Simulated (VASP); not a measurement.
# CuPt: equation of state with PBEsol

The system is CuPt.

```
Pt Cu
1.0
     1.36230    0.78652    4.24445
    -1.36230    0.78652    4.24445
     0.00000   -1.57305    4.24445
Pt Cu
1 1
Cartesian
  0.0000 0.0000 6.3667
  0.0000 0.0000 0.0000
```

The cell comes from a database or a generator and needn't be the stable form of this composition.

```yaml
Program: VASP 6.6.1
Task: equation of state
Functional: PBEsol
Potentials_or_basis: VASP PAW PBE potentials, release 64 (Pt, Cu)
Cutoff: 520 eV
k_mesh: 11 × 11 × 11
Occupations: fermi-dirac, width 0.05 eV
Spin: no spin polarisation
```

* Equilibrium volume: 13.42 Å³/atom
* Bulk modulus at fixed shape and positions: 228 GPa
* Pressure derivative of the bulk modulus: 5.3

Energy against volume, from the lowest point:
```csv
volume (Å³/atom),energy (meV/atom)
12.825,20.25
13.098,5.54
13.371,0.00
13.644,2.54
13.916,12.19
14.189,28.10
14.462,49.52
```

All runs of the series together: 12 min on 1 thread of Intel(R) Xeon(R) Platinum 8488C (Sapphire Rapids), with other jobs on the host.

Caveat: the cell was scaled at fixed shape and fractional positions, which overstates the stiffness of a crystal with free parameters, most of all of layers and chains; the PAW data sets were made with another functional, which shifts forces and pressure a little. The run has no spin-orbit coupling, so splittings on Pt are missing.
